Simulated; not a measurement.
# An elastic constant from a strain scan in Na$_{2}$BrCl

All numbers below come from DFT PBEsol, scalar-relativistic, plane waves, PAW. Cutoff 420 eV, Γ-centred 9×9×9 k-points, Gaussian smearing of 0.05 eV. No spin polarisation. Energies are free energies at this smearing, counted from the undisturbed cell; pressure is positive in compression.

Zero of the scan (as given, not relaxed at this level; it stands at 0.1 GPa, and it needn't be the usual structure):

```
CELL_PARAMETERS angstrom
2.03602 1.17550 6.65812
-2.03602 1.17550 6.65812
0.00000 -2.35100 6.65812
ATOMIC_POSITIONS crystal
Na 0.25419 0.25419 0.25419
Na 0.74581 0.74581 0.74581
Br 0.50000 0.50000 0.50000
Cl 0.00000 0.00000 0.00000
```

The cell is strained by ε times the Voigt pattern (0, 1, 0, 0, 0, 0) (xx, yy, zz, yz, xz, xy; engineering shear) with fractional coordinates fixed. The cell holds 4 atoms in V0 = 95.61 Å³. The stress column is τ = (1/V0) dE/dε, got from the stress tensor σ (compression positive) at each point as −det(1 + εP) σ : P(1 + εP)⁻¹, with P the pattern as a tensor.

| ε | ΔE (meV/atom) | τ (GPa) |
| --- | --- | --- |
| -0.0400 | ? | ? |
| -0.0200 | 1.494 | -0.949 |
| 0.0000 | 0.000 | -0.071 |
| 0.0100 | 0.196 | 0.329 |
| 0.0300 | 2.286 | 1.056 |

Q: Which combination of elastic constants does this scan measure, and how large is it?

A: For small ε, τ = τ0 + Kε with K = pᵀCp, which for this pattern is C22 in the Cartesian frame shown. The parabola through τ at ε = -0.0200, 0 and 0.0100 has slope K = 41 GPa at zero. The energies per cell, E = NΔE, of the same two points give K = 2[E(ε₊)/ε₊ − E(ε₋)/ε₋]/[(ε₊ − ε₋)V0] = 42 GPa, in agreement. These are clamped-ion values.

Q: Predict the withheld row at ε = -0.0400 from the harmonic law, and compare.

A: ΔE = V0(τ0 ε + Kε²/2)/N = 5.348 meV/atom and τ = -1.72 GPa. The calculation gives 5.783 meV/atom and -1.95 GPa: the energy lies 8 % above the harmonic value, as bonds stiffen under compression.

Run times: 5 of the runs behind this (PBEsol single point; inputs of 4 atoms) took 4.5 to 11 s of wall time each (median 11 s), on one thread (processor not recorded). Launch command: `dft run input.yaml --threads 1 --pin off --max-ram 1228MiB --backend cpu --events-out ev --progress --plain --runs-dir out`. The program was a development build.
